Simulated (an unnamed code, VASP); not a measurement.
## Two plane-wave programs on InGaP2

```
CELL_PARAMETERS angstrom
2.05405 1.18591 6.72165
-2.05405 1.18591 6.72165
0.00000 -2.37181 6.72165
ATOMIC_POSITIONS crystal
In 0.49975 0.49975 0.49975
Ga 0.99978 0.99978 0.99978
P 0.37004 0.37004 0.37004
P 0.88043 0.88043 0.88043
```

Change from the starting cell: volume scaled by 1.04.

Alike in both runs: task single point; functional PBE; k mesh 8 × 8 × 8; occupations fermi-dirac, width 0.05 eV; no spin polarisation.

```csv
,VASP,unnamed code
version,VASP 6.6.1,unnamed code
potentials or method,"VASP PAW PBE potentials, release 64 (In_d, Ga_d, P)",unnamed-code PAW
plane-wave cutoff (eV),520,420
valence electrons in the cell,36,36
```

The unnamed code gave:

* gap on the k mesh at the Fermi level (eV): 0.34
* least direct gap on the mesh (eV): 0.34
* pressure (GPa): -2.3
* rms of the force components (eV/Å): 0.026

Estimate VASP's values.

gap on the k mesh at the Fermi level (eV): 0.33; least direct gap on the mesh (eV): 0.33; pressure (GPa): -2.3; rms of the force components (eV/Å): 0.028.

Atom by atom the forces differ by 0.002 eV/Å (rms over components). The functional is the same, so the differences come from potentials, cutoffs and numerics.

Caveats: spin-orbit coupling is left out, which moves the levels of the heavy elements. A k mesh can miss the band edges.

How long it took:

|  | VASP | unnamed code |
| --- | --- | --- |
| wall time | not given | 6.3 s |
| run on | 1 core | 2 threads |
| processor | AMD EPYC 9R45 (Zen 5) | Intel Xeon at 2.7 GHz |
| launch command | `mpirun -np 1 vasp_std > vasp.out` | `dft run input.yaml --threads 2 --pin off --max-ram 5120MiB --backend cpu --events-out ev --progress --plain --runs-dir out` |

Each run was timed once on a host shared with other jobs, which can slow it. A time includes anything else that the run computed. The unnamed code was a development build. These times show the scale of the cost.
